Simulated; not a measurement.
## TiAs: relaxation of cell and atoms with BLYP

The system is TiAs.

```
As Ti
1.0
     3.68019    0.00000    0.00000
    -1.84009    3.18714    0.00000
     0.00000    0.00000    6.02367
As Ti
2 2
Direct
  0.33333 0.66667 0.25000
  0.66667 0.33333 0.75000
  0.00000 0.00000 0.00000
  0.00000 0.00000 0.50000
```

The cell is a database's computed one.

```json
{
  "Program": "unnamed code",
  "Task": "relaxation of cell and atoms",
  "Functional": "BLYP",
  "Potentials or basis": "built-in PAW",
  "Cutoff": "420 eV (not typed: the program's choice for these potentials)",
  "k mesh": "8 × 8 × 5",
  "Occupations": "fermi-dirac, width 0.05 eV",
  "Spin": "no spin polarisation"
}
```

```yaml
Relaxed_volume: 18.71 Å³/atom
Relaxed_cell: a = 3.763 Å, b = 3.763 Å, c = 6.103 Å, α = 90.00°, β = 90.00°, γ = 120.00°
Space_group_after_relaxing_to_0.05_Å: P6_3/mmc (No. 194)
Energy_gained_by_relaxing: 20.6 meV/atom
Ionic_steps: 5
Pressure_after_relaxing: 0.0 GPa
Band_gap_on_the_k_mesh: none (metal or under the smearing width)
```

Step by step:
| step | energy change (eV) | largest force (eV/Å) | volume (Å³) |
| --- | --- | --- | --- |
| 1 | 0.0000 | 0.0000 | 70.65 |
| 2 | -0.0710 | 0.0000 | 76.11 |
| 3 | -0.0809 | 0.0000 | 74.96 |
| 4 | -0.0810 | 0.0000 | 74.85 |
| 5 | -0.0823 | 0.0000 | 74.85 |

Final structure:
```xyz
4
Lattice="3.7631 0.0000 0.0000 -1.8815 3.2589 0.0000 0.0000 0.0000 6.1032" Properties=species:S:1:pos:R:3 pbc="T T T"
As    0.0000    2.1726    1.5258
As    1.8815    1.0863    4.5774
Ti    0.0000    0.0000    0.0000
Ti    0.0000    0.0000    3.0516
```

Levels at points of the mesh, in eV from the Fermi level:
```csv
k point,band 24,band 25,band 26,band 27,band 28,band 29,band 30,band 31
"(0.00, 0.00, 0.00)",-1.26,-0.21,-0.21,-0.11,-0.11,0.56,0.56,0.61
"(0.00, -0.50, 0.00)",-2.87,-2.83,-1.48,-1.37,0.55,0.83,0.87,1.05
```

Run time: 20 s on 2 threads of Intel(R) Xeon(R) Processor @ 2.50GHz (Skylake/Cascade Lake) (shared host), peak memory 0.44 GiB.

Caveat: the plane-wave basis is chosen anew once the cell has moved, so the energies of steps on either side of that aren't comparable; the PAW data sets come from PBE, with cores solved anew for the run's functional, which leaves a small shift of forces and pressure.
